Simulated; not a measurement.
The following input was run with an electronic-structure code.

```yaml
crystal:
  lattice:
    - [0.0, 2.8753672616, 2.8753672616]
    - [2.8753672616, 0.0, 2.8753672616]
    - [2.8753672616, 2.8753672616, 0.0]
  atoms:
    - { symbol: Bi, position: [0.0, 0.0, 0.0] }
    - { symbol: F, position: [0.5, 0.5, 0.5] }
    - { symbol: F, position: [0.25, 0.25, 0.25] }
    - { symbol: F, position: [0.75, 0.75, 0.75] }
basis:
  ecutwfc: 420
kpoints:
  mp_grid: { grid: [8, 8, 8] }
hamiltonian:
  xc: pbe
  dispersion: d3bj
scf:
  occupations: { method: gaussian, width: 0.02 }
output:
  forces: false
  stress: false
  eigenvalues: true
  eigenstates:
    kpoints:
      - [0.25, -0.5, -0.25]
      - [0.25, -0.490847422, -0.240847422]
      - [0.25, -0.509152578, -0.259152578]
      - [0.259152578, -0.5, -0.240847422]
      - [0.240847422, -0.5, -0.259152578]
      - [0.259152578, -0.490847422, -0.25]
      - [0.240847422, -0.509152578, -0.25]
      - [0.25647185, -0.49352815, -0.2370563]
      - [0.24352815, -0.50647185, -0.2629437]
      - [0.25647185, -0.4870563, -0.24352815]
      - [0.24352815, -0.5129437, -0.25647185]
      - [0.2629437, -0.49352815, -0.24352815]
      - [0.2370563, -0.50647185, -0.25647185]
      - [0.260568487, -0.489431513, -0.239431513]
      - [0.239431513, -0.510568487, -0.260568487]
      - [0.0, 0.278646, 0.278646]
      - [0.0, 0.287798578, 0.287798578]
      - [0.0, 0.269493422, 0.269493422]
      - [0.009152578, 0.278646, 0.287798578]
      - [-0.009152578, 0.278646, 0.269493422]
      - [0.009152578, 0.287798578, 0.278646]
      - [-0.009152578, 0.269493422, 0.278646]
      - [0.00647185, 0.28511785, 0.2915897]
      - [-0.00647185, 0.27217415, 0.2657023]
      - [0.00647185, 0.2915897, 0.28511785]
      - [-0.00647185, 0.2657023, 0.27217415]
      - [0.0129437, 0.28511785, 0.28511785]
      - [-0.0129437, 0.27217415, 0.27217415]
      - [0.010568487, 0.289214487, 0.289214487]
      - [-0.010568487, 0.268077513, 0.268077513]
    e_range: [-4.779591, 4.779591]
magnetization:
  noncollinear: true
  spin_orbit: true
checkpoint:
  read: start.run
  write: ck
  compress: false
  write_wavefunctions: false
  write_every: 100000
```

Launched with
```bash
dft run input.yaml --threads 1 --pin off --max-ram 2560MiB --backend cpu --events-out ev --progress --plain --runs-dir out
```

Computed with DFT PBE+D3(BJ), spin-orbit coupling, plane waves, PAW.

From the run's log, abridged (iterations and final results):

```
SCF iter   1: F=—  HF=-14863.971321 eV  |F-HF|=—  |Δ(HF+E_count)|=         —  Δρ=9.46e-6  dr2=2.69e-8  dr2_m=0.00e0 (ungated) ethr=7.74e-8  |M|=0.00e0 ∫|m|=0.00e0 μB  |m|>n=0.0e0 m-floor=0.0e0 τ_xc=0.0e0  β_m=0.30  ⟨swp⟩=4.0  Hψ=5653  notcnv=0
SCF iter   2: F=-14863.971321 eV  HF=-14863.971321 eV  |F-HF|=4.49e-9  |Δ(HF+E_count)|=   2.59e-8  Δρ=3.64e-6  dr2=1.43e-9  dr2_m=0.00e0 (ungated) ethr=7.49e-11  |M|=0.00e0 ∫|m|=0.00e0 μB  |m|>n=0.0e0 m-floor=0.0e0 τ_xc=0.0e0  ⟨swp⟩=7.0  Hψ=2243  notcnv=0
SCF 1 converged in 2 iterations: F = -14863.971321 eV  dr2 = 1.43e-9
SCF converged after 2 iterations
Magnetization: |M| = 0.0000 μB, M = (+0.0000, +0.0000, +0.0000) μB
Absolute magnetization: 0.0000 μB (∫|m|)
  site 0: m = (+0.0000, +0.0000, +0.0000) μB, |m| = 0.0000 μB  (R = 1.03 Å)
  site 1: m = (+0.0000, +0.0000, +0.0000) μB, |m| = 0.0000 μB  (R = 1.03 Å)
  site 2: m = (+0.0000, +0.0000, +0.0000) μB, |m| = 0.0000 μB  (R = 1.03 Å)
  site 3: m = (+0.0000, +0.0000, +0.0000) μB, |m| = 0.0000 μB  (R = 1.03 Å)
Free energy (F): -14863.971321 eV
Harris-Foulkes:  -14863.971321 eV  (|F-HF|=4.49e-9)
Internal energy: -14863.971321 eV  (E = F + TS)
E sigma→0 (E₀):  -14863.971321 eV
Fermi energy:    10.175789 eV
--- Per-component energies (eV) ---
  E_band       = -89.874367
  E_kinetic    = 920.042916
  E_local      = -2534.450969  (includes V_loc(G=0)·N_el)
  E_nonlocal   = 785.735542
  E_hartree    = 837.925940
  E_xc         = -392.832006
  E_vxc        = -453.251308  (∫ρ·V_xc dr)
  E_paw        = -11305.605260  (= ΣΔE_a)
  E_vpaw       = -483.808092  (= ΣTr[D̂ρ^β])
  E_aug_tail   = 0.005795  (compensation charges beyond the density's cutoff)
  E_ewald      = -3174.026409
  E_disp       = -0.766870  (pairwise vdW)
  E_smearing   =  0.000000  (= −TS)
--- Band table (eV; the first three rows and the last of 29) ---
  k-point 0: bands = ["-14.7230", "-14.7230", "-14.7230", "-14.7230", "-13.6724", "-13.6724", "-12.5804", "-12.5804", "-11.7515", "-11.7515", "-11.7192", "-11.7192", "-11.7192", "-11.7192", "-10.5845", "-10.5845", "1.2820", "1.2820", "5.1815", "5.1815", "5.1867", "5.1867", "5.1867", "5.1867", "5.5002", "5.5002", "5.6874", "5.6874", "5.6874", "5.6874", "7.1052", "7.1052", "7.4953", "7.4953", "7.4953", "7.4953", "12.5540", "12.5540", "15.4486", "15.4486", "15.4486", "15.4486", "22.4800", "22.4800"]
  k-point 1: bands = ["-14.7332", "-14.7332", "-14.7226", "-14.7226", "-13.6108", "-13.6108", "-12.6457", "-12.6457", "-11.7365", "-11.7365", "-11.7159", "-11.7159", "-11.6636", "-11.6636", "-10.6122", "-10.6122", "1.0238", "1.0238", "4.8732", "4.8732", "5.0895", "5.0895", "5.1264", "5.1264", "5.5045", "5.5045", "5.6271", "5.6271", "5.9408", "5.9408", "7.3607", "7.3607", "7.6176", "7.6176", "7.8520", "7.8520", "12.4278", "12.4278", "15.1667", "15.1667", "15.3931", "15.3931", "22.7616", "22.7616"]
  k-point 2: bands = ["-14.7607", "-14.7607", "-14.7217", "-14.7217", "-13.4447", "-13.4447", "-12.7723", "-12.7723", "-11.7353", "-11.7353", "-11.7078", "-11.7078", "-11.5378", "-11.5378", "-10.6808", "-10.6808", "0.4284", "0.4284", "4.6277", "4.6277", "4.9277", "4.9277", "5.0205", "5.0205", "5.3762", "5.3762", "5.4652", "5.4652", "6.6197", "6.6197", "7.7415", "7.7415", "7.8858", "7.8858", "8.2877", "8.2877", "12.1925", "12.1925", "14.7245", "14.7245", "15.2920", "15.2920", "23.4548", "23.4548"]
  k-point 28: bands = ["-14.8031", "-14.8031", "-14.7473", "-14.7473", "-13.0963", "-13.0963", "-12.9135", "-12.9135", "-11.7682", "-11.7682", "-11.5549", "-11.5549", "-11.4600", "-11.4600", "-10.7895", "-10.7895", "-0.7317", "-0.7317", "3.9025", "3.9025", "4.3597", "4.3597", "4.5062", "4.5062", "6.3100", "6.3100", "6.4245", "6.4245", "6.6828", "6.6828", "8.0316", "8.0316", "8.0529", "8.0529", "8.5212", "8.5212", "12.6047", "12.6047", "14.9485", "14.9485", "15.5858", "15.5858", "22.4509", "22.4509"]
```

The calculation finished and met its thresholds.

Time: 43 s on 1 thread of Intel(R) Xeon(R) Processor @ 2.50GHz (Skylake/Cascade Lake), with other jobs on the host, peak memory 0.45 GiB.

The run starts from the saved density of an earlier one, so iterations and time are fewer than from atoms.